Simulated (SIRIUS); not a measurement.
TaRu in SIRIUS: convergence with gk cutoff

Input of the first run (gk cutoff 1.98 1/bohr); the others differ in this setting and in those tied to it:

Contents of sirius.json:

```json
{
  "control": {
    "processing_unit": "cpu",
    "std_evp_solver_name": "lapack",
    "gen_evp_solver_name": "lapack",
    "verbosity": 2,
    "print_forces": true,
    "ortho_rf": true,
    "use_second_variation": true,
    "rmt_max": 3.0,
    "num_bands_to_print": 24,
    "save_wf": true
  },
  "parameters": {
    "electronic_structure_method": "full_potential_lapwlo",
    "xc_functionals": ["XC_GGA_X_PBE", "XC_GGA_C_PBE"],
    "core_relativity": "dirac",
    "valence_relativity": "iora",
    "num_fv_states": 33,
    "smearing": "fermi_dirac",
    "smearing_width": 0.0018374661,
    "pw_cutoff": 20,
    "gk_cutoff": 1.98,
    "lmax_apw": 10,
    "lmax_rho": 8,
    "lmax_pot": 8,
    "num_mag_dims": 0,
    "auto_rmt": 0,
    "ngridk": [8, 8, 8],
    "shiftk": [0, 0, 0],
    "num_dft_iter": 80,
    "energy_tol": 1e-07,
    "density_tol": 1e-05,
    "use_symmetry": true
  },
  "settings": {"tol_ne": 1e-10},
  "iterative_solver": {"type": "exact"},
  "mixer": {"type": "anderson", "beta": 0.5, "max_history": 8},
  "unit_cell": {
    "lattice_vectors": [[6.0225571592, 0.0, 0.0], [0.0, 6.0225571592, 0.0], [0.0, 0.0, 6.0225571592]],
    "atom_types": ["Ru", "Ta"],
    "atom_files": {"Ru": "Ru.json", "Ta": "Ta.json"},
    "atoms": {"Ru": [[-0.002346, -0.016601, 0.006169]], "Ta": [[0.484248, 0.499521, 0.50697]]}
  }
}
```

Contents of Ru.json:

```json
{
  "name": "ruthenium",
  "symbol": "Ru",
  "number": 44,
  "mass": 101.07,
  "rmin": 1e-06,
  "rmt": 2.46,
  "nrmt": 800,
  "rinf": 16.17,
  "core": "1s2s2p3s3p3d",
  "valence": [
    {"basis": [{"enu": 0.24, "dme": 0, "n": 0, "auto": 0}, {"enu": 0.24, "dme": 1, "n": 0, "auto": 0}]},
    {"l": 0, "n": 1, "basis": [{"enu": 0.34, "dme": 0, "n": 0, "auto": 0}]},
    {"l": 1, "n": 2, "basis": [{"enu": 0.34, "dme": 0, "n": 0, "auto": 0}]},
    {"l": 2, "n": 3, "basis": [{"enu": 0.34, "dme": 0, "n": 0, "auto": 0}]},
    {"l": 3, "n": 4, "basis": [{"enu": 0.34, "dme": 0, "n": 0, "auto": 0}]}
  ],
  "lo": [
    {"l": 0, "basis": [{"enu": 0.34, "dme": 0, "n": 0, "auto": 0}, {"enu": 0.34, "dme": 1, "n": 0, "auto": 0}]},
    {
      "l": 0,
      "basis": [{"enu": -2.2955, "dme": 0, "n": 4, "auto": 1}, {"enu": -2.2955, "dme": 1, "n": 4, "auto": 1}]
    },
    {
      "l": 0,
      "basis": [{"enu": -2.2955, "dme": 1, "n": 4, "auto": 1}, {"enu": 0.34, "dme": 0, "n": 0, "auto": 0}]
    },
    {"l": 0, "basis": [{"enu": 0.34, "dme": 0, "n": 0, "auto": 0}, {"enu": 2.9839, "dme": 0, "n": 0, "auto": 0}]},
    {"l": 1, "basis": [{"enu": 0.34, "dme": 0, "n": 0, "auto": 0}, {"enu": 0.34, "dme": 1, "n": 0, "auto": 0}]},
    {
      "l": 1,
      "basis": [{"enu": -1.2022, "dme": 0, "n": 4, "auto": 1}, {"enu": -1.2022, "dme": 1, "n": 4, "auto": 1}]
    },
    {
      "l": 1,
      "basis": [{"enu": -1.2022, "dme": 1, "n": 4, "auto": 1}, {"enu": 0.34, "dme": 0, "n": 0, "auto": 0}]
    },
    {"l": 1, "basis": [{"enu": 0.34, "dme": 0, "n": 0, "auto": 0}, {"enu": 3.3805, "dme": 0, "n": 0, "auto": 0}]},
    {"l": 2, "basis": [{"enu": 0.34, "dme": 0, "n": 0, "auto": 0}, {"enu": 0.34, "dme": 1, "n": 0, "auto": 0}]},
    {"l": 2, "basis": [{"enu": 0.34, "dme": 1, "n": 0, "auto": 0}, {"enu": 0.34, "dme": 2, "n": 0, "auto": 0}]},
    {"l": 2, "basis": [{"enu": 0.34, "dme": 0, "n": 0, "auto": 0}, {"enu": 2.9178, "dme": 0, "n": 0, "auto": 0}]},
    {"l": 3, "basis": [{"enu": 0.34, "dme": 0, "n": 0, "auto": 0}, {"enu": 0.34, "dme": 1, "n": 0, "auto": 0}]},
    {"l": 3, "basis": [{"enu": 0.34, "dme": 0, "n": 0, "auto": 0}, {"enu": 3.2153, "dme": 0, "n": 0, "auto": 0}]}
  ],
  "free_atom": [... radial grid and density of the free atom, the start of the SCF ...]
}
```

File Ta.json:

```json
{
  "name": "tantalum",
  "symbol": "Ta",
  "number": 73,
  "mass": 180.94788,
  "rmin": 1e-06,
  "rmt": 2.56,
  "nrmt": 800,
  "rinf": 15.8,
  "core": "1s2s2p3s3p3d4s4p4d",
  "valence": [
    {"basis": [{"enu": 0.24, "dme": 0, "n": 0, "auto": 0}, {"enu": 0.24, "dme": 1, "n": 0, "auto": 0}]},
    {"l": 0, "n": 1, "basis": [{"enu": 0.34, "dme": 0, "n": 0, "auto": 0}]},
    {"l": 1, "n": 2, "basis": [{"enu": 0.34, "dme": 0, "n": 0, "auto": 0}]},
    {"l": 2, "n": 3, "basis": [{"enu": 0.34, "dme": 0, "n": 0, "auto": 0}]},
    {"l": 3, "n": 4, "basis": [{"enu": 0.34, "dme": 0, "n": 0, "auto": 0}]},
    {"l": 4, "n": 5, "basis": [{"enu": 0.34, "dme": 0, "n": 0, "auto": 0}]}
  ],
  "lo": [
    {"l": 0, "basis": [{"enu": 0.34, "dme": 0, "n": 0, "auto": 0}, {"enu": 0.34, "dme": 1, "n": 0, "auto": 0}]},
    {
      "l": 0,
      "basis": [{"enu": -2.1972, "dme": 0, "n": 5, "auto": 1}, {"enu": -2.1972, "dme": 1, "n": 5, "auto": 1}]
    },
    {
      "l": 0,
      "basis": [{"enu": -2.1972, "dme": 1, "n": 5, "auto": 1}, {"enu": 0.34, "dme": 0, "n": 0, "auto": 0}]
    },
    {"l": 0, "basis": [{"enu": 0.34, "dme": 0, "n": 0, "auto": 0}, {"enu": 2.7814, "dme": 0, "n": 0, "auto": 0}]},
    {"l": 1, "basis": [{"enu": 0.34, "dme": 0, "n": 0, "auto": 0}, {"enu": 0.34, "dme": 1, "n": 0, "auto": 0}]},
    {
      "l": 1,
      "basis": [{"enu": -0.9703, "dme": 0, "n": 5, "auto": 1}, {"enu": -0.9703, "dme": 1, "n": 5, "auto": 1}]
    },
    {
      "l": 1,
      "basis": [{"enu": -0.9703, "dme": 1, "n": 5, "auto": 1}, {"enu": 0.34, "dme": 0, "n": 0, "auto": 0}]
    },
    {"l": 1, "basis": [{"enu": 0.34, "dme": 0, "n": 0, "auto": 0}, {"enu": 3.1476, "dme": 0, "n": 0, "auto": 0}]},
    {"l": 2, "basis": [{"enu": 0.34, "dme": 0, "n": 0, "auto": 0}, {"enu": 0.34, "dme": 1, "n": 0, "auto": 0}]},
    {"l": 2, "basis": [{"enu": 0.34, "dme": 1, "n": 0, "auto": 0}, {"enu": 0.34, "dme": 2, "n": 0, "auto": 0}]},
    {"l": 2, "basis": [{"enu": 0.34, "dme": 0, "n": 0, "auto": 0}, {"enu": 2.7204, "dme": 0, "n": 0, "auto": 0}]},
    {"l": 3, "basis": [{"enu": 0.34, "dme": 0, "n": 0, "auto": 0}, {"enu": 0.34, "dme": 1, "n": 0, "auto": 0}]},
    {
      "l": 3,
      "basis": [{"enu": -0.4447, "dme": 0, "n": 4, "auto": 1}, {"enu": -0.4447, "dme": 1, "n": 4, "auto": 1}]
    },
    {
      "l": 3,
      "basis": [{"enu": -0.4447, "dme": 1, "n": 4, "auto": 1}, {"enu": 0.34, "dme": 0, "n": 0, "auto": 0}]
    },
    {"l": 3, "basis": [{"enu": 0.34, "dme": 0, "n": 0, "auto": 0}, {"enu": 3.88, "dme": 0, "n": 0, "auto": 0}]},
    {"l": 4, "basis": [{"enu": 0.34, "dme": 0, "n": 0, "auto": 0}, {"enu": 0.34, "dme": 1, "n": 0, "auto": 0}]},
    {"l": 4, "basis": [{"enu": 0.34, "dme": 0, "n": 0, "auto": 0}, {"enu": 3.2697, "dme": 0, "n": 0, "auto": 0}]}
  ],
  "free_atom": [... radial grid and density of the free atom, the start of the SCF ...]
}
```

Contents of sirius_start.json:

```json
{
  "control": {
    "processing_unit": "cpu",
    "std_evp_solver_name": "lapack",
    "gen_evp_solver_name": "lapack",
    "verbosity": 1,
    "print_forces": false,
    "ortho_rf": true,
    "use_second_variation": true,
    "rmt_max": 3.0,
    "num_bands_to_print": 24,
    "save_wf": false
  },
  "parameters": {
    "electronic_structure_method": "full_potential_lapwlo",
    "xc_functionals": ["XC_LDA_X", "XC_LDA_C_PW"],
    "core_relativity": "dirac",
    "valence_relativity": "iora",
    "num_fv_states": 33,
    "smearing": "fermi_dirac",
    "smearing_width": 0.0055123983,
    "pw_cutoff": 20,
    "gk_cutoff": 1.58,
    "lmax_apw": 10,
    "lmax_rho": 8,
    "lmax_pot": 8,
    "num_mag_dims": 0,
    "auto_rmt": 0,
    "ngridk": [3, 3, 3],
    "shiftk": [0, 0, 0],
    "num_dft_iter": 30,
    "energy_tol": 0.01,
    "density_tol": 0.05,
    "use_symmetry": true
  },
  "settings": {"tol_ne": 1e-10},
  "iterative_solver": {"type": "exact"},
  "mixer": {"type": "anderson", "beta": 0.5, "max_history": 8},
  "unit_cell": {
    "lattice_vectors": [[6.0225571592, 0.0, 0.0], [0.0, 6.0225571592, 0.0], [0.0, 0.0, 6.0225571592]],
    "atom_types": ["Ru", "Ta"],
    "atom_files": {"Ru": "Ru.json", "Ta": "Ta.json"},
    "atoms": {"Ru": [[-0.002346, -0.016601, 0.006169]], "Ta": [[0.484248, 0.499521, 0.50697]]}
  }
}
```

Potentials or basis: all-electron FP-LAPW, apw+lo standard.

The run is started by

```bash
$ OMP_NUM_THREADS=1 sirius.scf --input=sirius_start.json --output=start.json
$ OMP_NUM_THREADS=1 sirius.scf --input=sirius.json --output=output.json --task=1
```

The cell isn't the ideal one: atoms moved at random.

Hardware: 1 thread of Arm Neoverse V1, with other jobs on the host.

Task: The values tried are 1.98 1/bohr, 2.34 1/bohr, 2.7 1/bohr, 3.05 1/bohr, 3.41 1/bohr, 3.77 1/bohr, 4.13 1/bohr, loosest first. From which on does the largest force stay within 0.005 eV/Å of the tightest run that finished?

Result: From 3.41 1/bohr on.

| gk cutoff | energy less the tightest run, at zero smearing (meV/atom) | largest force (eV/Å) | SCF cycles | CPU time (s) | peak memory (GiB) |
| --- | --- | --- | --- | --- | --- |
| 1.98 1/bohr | 3388.55 | 0.471 | 14 | 140 | 0.61 |
| 2.34 1/bohr | 1359.32 | 0.291 | 12 | 150 | 0.66 |
| 2.7 1/bohr | 421.20 | 0.303 | 12 | 170 | 0.73 |
| 3.05 1/bohr | 117.43 | 0.287 | 11 | 200 | 0.82 |
| 3.41 1/bohr | 31.07 | 0.267 | 11 | 260 | 0.94 |
| 3.77 1/bohr | 6.64 | 0.264 | 11 | 380 | 1.2 |
| 4.13 1/bohr | 0.00 | 0.264 | 11 | 570 | 1.6 |

Not settled before the last step: the energy (to 1 meV/atom). The tightest run that finished is the yardstick and may itself not be fully converged.

Spin-orbit coupling is left out, which matters for the levels of Ta.
